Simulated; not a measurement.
**ZrGa3: strain energy, fitted**

ZrGa3, I4/mmm, a = 3.862 Å, c = 9.038 Å. The structure is a COD entry; whether it is the stable form wasn't checked. The program: PBEsol, PAW, 420 eV, Γ-centred 10×10×4 mesh on 8 atoms, Gaussian smearing 0.10 eV; no spin polarisation. Series: strain along c alone, the other axes held, atoms fixed by symmetry; x is the strain in per cent. y is the free energy over the unstrained cell, V0 = 16.848 Å³/atom.

| x (%) | y (meV/atom) |
| --- | --- |
| -3.0 | 9.97 |
| -2.0 | ? |
| -1.0 | 1.03 |
| 0.0 | 0.00 |
| 1.0 | 1.03 |
| 2.0 | 4.01 |
| 3.0 | 8.88 |

**Question.** Fit y = c2 x² + c3 x³ to the other rows, turn c2 into a modulus, and predict the missing energy.

**Answer.** Least squares on the rows shown. y = 1.047 x² − 0.02024 x³. In eV per unit strain² c2 is 10.47; this is C33 with relaxed ions (E = ½ C33 V0 ε²): 2 × 10.47 × 160.2 / (16.848) = 199 GPa. At x = -2.0 the fit asked for gives 4.35 meV/atom. The run gave 4.29 meV/atom, so the fit is 0.06 meV/atom too high, a small miss on the scale of the series.

Cost: 7 runs of about 3.4 core-minutes in all, on Arm Neoverse V2 (shared hosts).